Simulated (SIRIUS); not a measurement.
## YSb in SIRIUS: convergence with smearing width

The system is YSb.

```
Sb Y
1.0
     0.00000    3.09500    3.09500
     3.09500    0.00000    3.09500
     3.09500    3.09500    0.00000
Sb Y
1 1
Direct
  0.00000 0.00000 0.00000
  0.50000 0.50000 0.50000
```

```yaml
Program: SIRIUS 7.10.0
Task: single point
Functional: LDA
Potentials_or_basis: GBRV 1.5 LDA (ultrasoft)
Cutoff: 557 eV
Density_cutoff: 5442 eV
k_mesh: 8 × 8 × 8
Occupations: cold, width 0.4 eV
Spin: no spin polarisation
```

These are the settings of the first run; the series varies smearing width, with any setting tied to it.

Hardware: 1 thread of Arm Neoverse V1, on a shared host.

The values tried are 0.4 eV, 0.3 eV, 0.2 eV, 0.136 eV, 0.1 eV, 0.05 eV, 0.025 eV, 0.01 eV, loosest first. From which on does the energy stay within 1 meV/atom of the tightest run that finished?

From 0.3 eV on.

```tsv
smearing width	energy less the tightest run (meV/atom)	SCF cycles	CPU time (s)	peak memory (GiB)
0.4 eV	1.33	20	47	0.49
0.3 eV	-0.18	20	48	0.49
0.2 eV	-0.15	20	47	0.49
0.136 eV	-0.11	20	47	0.49
0.1 eV	-0.14	20	47	0.49
0.05 eV	-0.15	20	47	0.49
0.025 eV	-0.06	19	45	0.49
0.01 eV	0.00	19	46	0.49
```

Narrower smearing needs a denser k mesh, so at a fixed mesh the narrowest width isn't the most accurate. The tightest run that finished is the yardstick and may itself not be fully converged.

Spin-orbit coupling is left out, which matters for the levels of Sb.
